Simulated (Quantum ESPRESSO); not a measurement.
Crystal: MnAu.

```
Au Mn
1.0
     3.20776    0.00000    0.00000
     0.00000    3.20776    0.00000
     0.00000    0.00000    3.20776
Au Mn
1 1
Direct
  0.00000 0.00000 0.00000
  0.50000 0.50000 0.50000
```

The cell comes from a database or a generator and needn't be the stable form of this composition.

Program: Quantum ESPRESSO 7.5. Alike in all runs: task single point; potentials or basis GBRV 1.5 PBEsol; spin collinear, ferromagnetic start; cell as given; k mesh 8 × 8 × 8; cutoff (eV) 612; smearing fermi-dirac 0.05 eV.

Task: Order these runs on this cell by their pressure, lowest first.
A. level PBEsol+U; U Au d U = 5 eV, Mn d U = 5 eV
B. level PBEsol+U; U Au d U = 6 eV, Mn d U = 6 eV
C. level PBEsol+U; U Au d U = 8 eV, Mn d U = 8 eV
D. level PBEsol
E. level PBEsol+U; U Au d U = 2 eV, Mn d U = 2 eV

Result: D (-6.1 GPa), E (1.0 GPa), A (9.3 GPa), B (11.5 GPa), C (15.9 GPa).

Caveats: the U is typed as a test and isn't derived for this compound (some runs).

Wall-clock times with 2 atoms in the input: PBEsol+U single point (4 runs), 10 to 14 s each; PBEsol single point, 14 s. They ran on 2 MPI ranks of AMD EPYC 9R45 (Zen 5). Each time covers all that its run computed. The hosts were shared with other jobs.
